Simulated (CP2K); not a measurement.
**HgS under changes of volume**

One of the cells (21.736 Å³/atom); the others are scaled copies at fixed shape and fractional positions:

```
Hg S
1.0
     3.94674    0.00000    0.00000
     1.97337    3.41798    0.00000
     1.97337    1.13933    3.22250
Hg S
1 1
Direct
  0.00000 0.00000 0.00000
  0.50000 0.50000 0.50000
```

Measurements of this composition are mostly on another form, of space group No. 152.

```yaml
Program: CP2K 2026.2
Functional: PBE
Potentials_or_basis: POTENTIAL_UZH Hg GTH-PBE-q12, S GTH-PBE-q6; TZVP-MOLOPT-PBE-GTH basis
Density_cutoff: 6123 eV
k_mesh: 8 × 8 × 8
Occupations: fermi-dirac, width 0.05 eV
Spin: no spin polarisation
```

| volume (Å³/atom) | energy over the lowest point (meV/atom) | pressure (GPa) |
| --- | --- | --- |
| 20.431 | ? | ? |
| 20.866 | 7.73 | 3.0 |
| 21.301 | 1.81 | 1.4 |
| 21.736 | 0.00 | 0.0 |
| 22.170 | 1.83 | -1.3 |
| 22.605 | 6.87 | -2.4 |
| 23.040 | 14.73 | -3.4 |

Q: What does the run at 20.431 Å³/atom give?

A: Energy over the lowest point 18.30 meV/atom; pressure 4.8 GPa.

Worked out: A Birch-Murnaghan fit of order 3 (a polynomial in V^(-2/3)) to the other rows has its minimum at 21.72 Å³/atom with B0 = V·E''(V) = 67 GPa and B' = 5.3. It gives 18.33 meV/atom at 20.431 Å³/atom, against the run's 18.30, and -dE/dV = 4.8 GPa, against 4.8.

Energies are extrapolated to zero smearing.

Caveats: the basis of atomic orbitals isn't converged, which shifts pressures, moduli and gaps.

Cost: 7 timed runs behind this (PBE single point; inputs of 2 atoms) took 36 to 43 s of wall time each (median 37 s), on one thread of Intel Xeon Platinum 8488C (Sapphire Rapids). Launch command: `OMP_NUM_THREADS=1 cp2k.psmp -i hgs_eos.inp -o hgs_eos.out`. The hosts were shared with other jobs, which can slow a run.
